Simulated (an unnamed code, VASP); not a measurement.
## CsH in VASP and in the unnamed code

INCAR

```
ALGO = Normal
EDIFF = 1E-7
EDIFFG = -0.005
ENCUT = 600
GGA = PE
IBRION = 2
ISIF = 3
ISMEAR = 0
LASPH = T
LCHARG = F
LREAL = F
LWAVE = F
NELM = 100
NSW = 100
PREC = Accurate
SIGMA = 0.02
```

The input KPOINTS:

```
k-points
0
Gamma
  8 8 8
```

POSCAR

```
CsH
1.0
    0.0000000000      3.1880000000      3.1880000000
    3.1880000000      0.0000000000      3.1880000000
    3.1880000000      3.1880000000      0.0000000000
Cs H
1 1
Direct
    0.0000000000      0.0000000000      0.0000000000
    0.5000000000      0.5000000000      0.5000000000
```

Input for the unnamed code:

```yaml
crystal:
  lattice:
    - [0.0, 3.188, 3.188]
    - [3.188, 0.0, 3.188]
    - [3.188, 3.188, 0.0]
  atoms:
    - { symbol: Cs, position: [0.0, 0.0, 0.0] }
    - { symbol: H, position: [0.5, 0.5, 0.5] }
basis:
  ecutwfc: 420
kpoints:
  mp_grid: { grid: [8, 8, 8] }
hamiltonian:
  xc: pbe
scf:
  occupations: { method: gaussian, width: 0.02 }
output:
  forces: true
  stress: true
  eigenvalues: true
relax:
  adjacent_minimum: "off"
  f_tol: 0.005
  max_steps: 80
  cell: { stress_tol: 0.05 }
```

Alike in both runs: task relaxation of cell and atoms; functional PBE; k mesh 8 × 8 × 8; occupations gaussian, width 0.02 eV; no spin polarisation.

|  | VASP | unnamed code |
| --- | --- | --- |
| version | VASP 6.6.1 | unnamed code |
| potentials or method | VASP PAW PBE potentials, release 64 (Cs_sv, H) | scalar-relativistic, plane waves, PAW |
| plane-wave cutoff (eV) | 600 | 420 |
| valence electrons in the cell | 10 | 10 |

```csv
,VASP,unnamed code,unnamed code less VASP
"gap on the k mesh at the Fermi level, each at its own relaxed structure (eV)",2.35,2.36,+0.011
relaxed volume (Å³/atom),33.42,33.28,-0.141
relaxed cell length with the largest relative difference (Å),4.555,4.549,-0.0064
```

Caveats: spin-orbit coupling is left out, which moves the levels of the heavy elements. As with any semilocal functional, this PBE gap is likely too small. A k mesh can miss the band edges.

Cost of the runs:

|  | VASP | unnamed code |
| --- | --- | --- |
| wall time | not given | 2.1 s |
| run on | 1 core | 4 threads |
| processor | Intel Xeon Platinum 8259CL (Skylake/Cascade Lake) | Arm Neoverse V1 |
| launch command | `mpirun -np 1 vasp_std > vasp.out` | `dft run input.yaml --threads 4 --pin off --max-ram 11264MiB --backend cpu --events-out ev --progress --plain --runs-dir out` |

Each run was timed once on a shared host, so it is rough. The unnamed code's time covers its whole relaxation, of 4 steps. The unnamed code was a development build. These times show the scale of the cost.
